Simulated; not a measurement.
# How much do the gradients of Al2P3H3O9 depend on the method?

Cell: a refined structure from the COD, ions relaxed with PBE at fixed cell.

Space group P6_3/m (No. 176); a = 7.8762, c = 7.1237 Å, γ = 120.00°.

```
site  Wyckoff  site symmetry       x       y       z
  Al       4f            3..  0.3333  0.6667  0.0549
   H       6h            m..  0.0174  0.8436  0.2500
   P       6h            m..  0.9498  0.6416  0.2500
 O17       6h            m..  0.1350  0.6172  0.2500
 O23      12i              1  0.8324  0.5603  0.0700
```

One atom of each set is listed.

First run. Computed with an electronic-structure code: DFT, PBE, plane waves and PAW, scalar-relativistic, 420 eV cutoff, Γ-centred 3×3×3 k-points, Fermi–Dirac smearing 0.02 eV.

```csv
site,V_zz (10²¹ V/m²),η
Al,0.27,0.00
H,1.74,0.01
P,-3.24,0.45
O17,9.81,0.52
O23,9.94,0.23
```

Second run. The same atoms and settings, except that the functional is r2SCAN and the cutoff is 500 eV.

Problem. Given the first result, estimate the second.

Solution. 

```tsv
site	V_zz	η	change of V_zz
Al	0.29	0.00	+0.02
H	1.70	0.01	-0.04
P	-3.14	0.51	+0.10
O17	9.98	0.50	+0.17
O23	10.03	0.23	+0.09
```

The largest change of V_zz is on O17, from 9.81 to 9.98. In per cent, |V_zz| changes by -2 on H, -3 on P, +1 to +2 on O (all sites that start above 0.5).

The entry's hydrogen positions were far off; the other atoms hardly move on relaxation.
For the second run: The largest force is 0.5 eV/Å, so the atoms aren't at the calculated equilibrium and relaxing them would move these values. With these PAW files V_zz is typically within 2 to 3 % of all-electron values, but misses above 10 % occur on Al.

Cost: of two timed runs behind this (inputs of 34 atoms), the shorter needed 35 s of wall time and the longer 1.9 min, on one thread of Intel Xeon 6975P-C (Granite Rapids). Launch command: `dft run input.yaml --threads 1 --pin off --max-ram 2560MiB --backend cpu --events-out ev --progress --plain --runs-dir out`. The hosts were shared, so the times are rough. The program was a development build.
